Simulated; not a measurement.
TiAs under changes of volume

One of the cells (17.663 Å³/atom); the others are scaled copies at fixed shape and fractional positions:

```
CELL_PARAMETERS angstrom
3.68019 0.00000 0.00000
-1.84009 3.18714 0.00000
0.00000 0.00000 6.02367
ATOMIC_POSITIONS crystal
As 0.33333 0.66667 0.25000
As 0.66667 0.33333 0.75000
Ti 0.00000 0.00000 0.00000
Ti 0.00000 0.00000 0.50000
```

The cell is a database's computed one.

```yaml
Program: an electronic-structure code
Functional: LDA
Potentials_or_basis: all-electron LAPW, scalar-relativistic
Cutoff: 244 eV (chosen from the basis error)
Basis_error_allowed: 0.002 eV/atom
k_mesh: 8 × 8 × 5
Occupations: fermi-dirac, width 0.05 eV
Spin: no spin polarisation
```

```csv
volume (Å³/atom),energy over the lowest point (meV/atom),pressure (GPa)
16.603,0.00,0.9
16.957,1.19,-1.9
17.310,8.34,-4.5
17.663,?,?
18.017,38.05,-8.8
18.370,59.55,-10.6
18.723,84.82,-12.2
```

Problem. What does the run at 17.663 Å³/atom give?

Solution. Energy over the lowest point 20.82 meV/atom; pressure -6.7 GPa.

Worked out: A Birch-Murnaghan fit of order 3 (a polynomial in V^(-2/3)) to the other rows has its minimum at 16.71 Å³/atom with B0 = V·E''(V) = 138 GPa and B' = 4.3 at fixed shape and positions, which overstates the stiffness. It gives 20.79 meV/atom at 17.663 Å³/atom, against the run's 20.82, and -dE/dV = -6.8 GPa, against -6.7.

Energies are extrapolated to zero smearing.

Timing: 7 timed runs behind this (LDA single point; inputs of 4 atoms) needed 9.2 to 9.8 s of wall time each (median 9.7 s), on 2 threads of Arm Neoverse V2. Launch command: `dft run input.yaml --threads 2 --pin off --max-ram 8192MiB --backend cpu --events-out ev --progress --plain --runs-dir out`. The hosts were shared, so the times are rough. The program was a development build.
